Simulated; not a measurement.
Structure optimisation: platinum, fcc

Computed with DFT, PBEsol, plane waves (420 eV) with PAW, scalar-relativistic. (PAW data from PBE, frozen cores regenerated.)

k-point mesh 14×14×14, Fermi-Dirac smearing 0.05 eV, starting moments 1.00 μB. Cell and atoms relax.

Starting structure:

```yaml
crystal:
  lattice:
    - [0.00000, 1.96155, 1.96155]
    - [1.96155, 0.00000, 1.96155]
    - [1.96155, 1.96155, 0.00000]
  atoms:
    - { symbol: Pt, position: [0.00000, 0.00000, 0.00000] }
```

Question: The pressure at the start is -1.2 GPa. By how much does the volume change?

Answer: From 15.09 to 15.03 Å³ per atom, -0.4 %. The final cell has a = 3.918 Å.

Question: How much energy does the relaxation gain?

Answer: 0.2 meV per atom.

Question: Which magnetic state does it end in?

Answer: non-magnetic.

Timing: the PBEsol relaxation behind this took 3 s (wall time) on 4 threads (processor not recorded). The program was a development build.
